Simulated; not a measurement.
LiSbWO6, one structure, two calculations

Cell: a computed structure from the Materials Project (it need not be an observed phase), taken as it stands.

```cif
data_LiSbWO6
_symmetry_space_group_name_H-M 'Imma'
_symmetry_Int_Tables_number 74
_cell_length_a 7.2087
_cell_length_b 7.4259
_cell_length_c 10.3456
_cell_angle_alpha 90.000
_cell_angle_beta 90.000
_cell_angle_gamma 90.000
loop_
_atom_site_label
_atom_site_type_symbol
_atom_site_symmetry_multiplicity
_atom_site_Wyckoff_symbol
_atom_site_fract_x
_atom_site_fract_y
_atom_site_fract_z
Li Li 4 b 0.0000 0.0000 0.5000
Sb Sb 4 d 0.2500 0.2500 0.7500
W W 4 a 0.0000 0.5000 0.0000
O7 O 16 j 0.1941 0.4437 0.8777
O8 O 4 e 0.0000 0.2500 0.6656
O15 O 4 e 0.5000 0.2500 0.4451
```

One atom of each set is listed; the run and its k-mesh use a cell of 18 atoms with edges of 7.32, 7.32, 7.32 Å.

First run. All values are calculated (DFT, PBE, plane waves and PAW, scalar-relativistic, 420 eV cutoff, Γ-centred 5×5×5 k-points, Fermi–Dirac smearing 0.02 eV), not measured.

| site | V_zz (10²¹ V/m²) | η |
| --- | --- | --- |
| Li | 0.22 | 0.31 |
| Sb | -2.06 | 0.94 |
| W | 8.13 | 0.71 |
| O7 | 8.03 | 0.20 |
| O8 | -10.05 | 0.82 |
| O15 | 3.28 | 0.37 |

Second run. The same atoms and settings, except that the gradients are read without the response of the frozen cores to their surroundings (frozen_core: stored), which the first run includes.

Problem. What does the second run give?

Solution. 

```csv
site,V_zz,η,change of V_zz
Li,0.22,0.31,0.00
Sb,2.07,0.55,–
W,7.79,0.61,-0.34
O7,8.25,0.20,+0.22
O8,-10.31,0.82,-0.26
O15,3.41,0.37,+0.13
```

The largest change of V_zz along a kept axis is on W, from 8.13 to 7.79. In per cent, |V_zz| changes by -4 on W, +3 to +4 on O (all sites that start above 0.5, bar those whose gradient vanishes or changes sign or whose main axis turns by over 40°). On Sb the largest principal value lies along another axis in the second run, so the two V_zz can't be compared directly.

The largest force is 0.6 eV/Å, so the atoms aren't at the calculated equilibrium and relaxing them would move these values. Without spin–orbit coupling the gradients at and beside W can be off by some per cent, at some sites by more.
For the first run: With these PAW files V_zz is typically within 2 to 3 % of all-electron values, but misses above 10 % occur on Li, Sb.

Of two timed runs behind this (inputs of 18 atoms), the shorter needed 54 s of wall time and the longer 55 s, on one thread of Arm Neoverse V2. Launch command: `dft run input.yaml --threads 1 --pin off --max-ram 2560MiB --backend cpu --events-out ev --progress --plain --runs-dir out`. The hosts were shared, and the program was a development build.
